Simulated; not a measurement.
## YHg2: what symmetry allows forces and stress to be

```xyz
3
Lattice="4.7643 0.0000 0.0000 -2.3822 4.1260 0.0000 0.0000 0.0000 3.6371" Properties=species:S:1:pos:R:3 pbc="T T T"
Y     0.0000    0.0000   -0.3637
Hg    0.0000    2.7507    2.0004
Hg    2.3822    1.3753    2.0004
```

Computed with DFT PBE, scalar-relativistic, plane waves, PAW.

Cutoff 420 eV; k points 9×9×10 on the computed 3-atom cell (Γ-centred); Gaussian smearing, width 0.10 eV; no spin polarisation.

This distorted cell has space group P6mm, with 12 operations.

Without a calculation: in which directions can each atom feel a force?

A force must be left unchanged by every operation that keeps its atom in place, so it lies in the space that those operations leave fixed. Atoms that the group maps onto each other feel forces of one size.
```
atom site symmetry operations at the site equivalent to atom allowed force (Cartesian)
  Y1            6mm                      12                   1   along (0.00, 0.00, 1.00)
 Hg2            3m.                       6                   2   along (0.00, 0.00, 1.00)
 Hg3            3m.                       6                   2   along (0.00, 0.00, 1.00)
```

That leaves 2 independent force components of 9, tied by 1 condition that the forces sum to zero, so 1 remains. A relaxation in this cell that keeps the symmetry moves the atoms in these directions alone.

And the stress tensor?

It must be invariant under the point group, which leaves 2 independent components: yz, xz, xy vanish; xx = yy.

Do the computed values obey this?

Yes. Forces (eV/Å):
```
Y1   0.000  0.000  1.356
Hg2  0.000  0.000 -0.678
Hg3  0.000  0.000 -0.678
```

Stress (GPa, compression positive, xx yy zz yz xz xy): 10.76 10.76 0.69 0.00 0.00 0.00. The program imposes the same operations on density, forces and stress, so this confirms the analysis and is no independent test of the calculation.

Spin–orbit coupling is left out, which can shift energies with elements as heavy as these.

Run time: the PBE single point behind this (3 atoms in its input) needed 16 s on one thread (processor not recorded). Command: `dft run input.yaml --threads 1 --pin off --max-ram 1331MiB --backend cpu --events-out ev --progress --plain --runs-dir out`. The program was a development build.
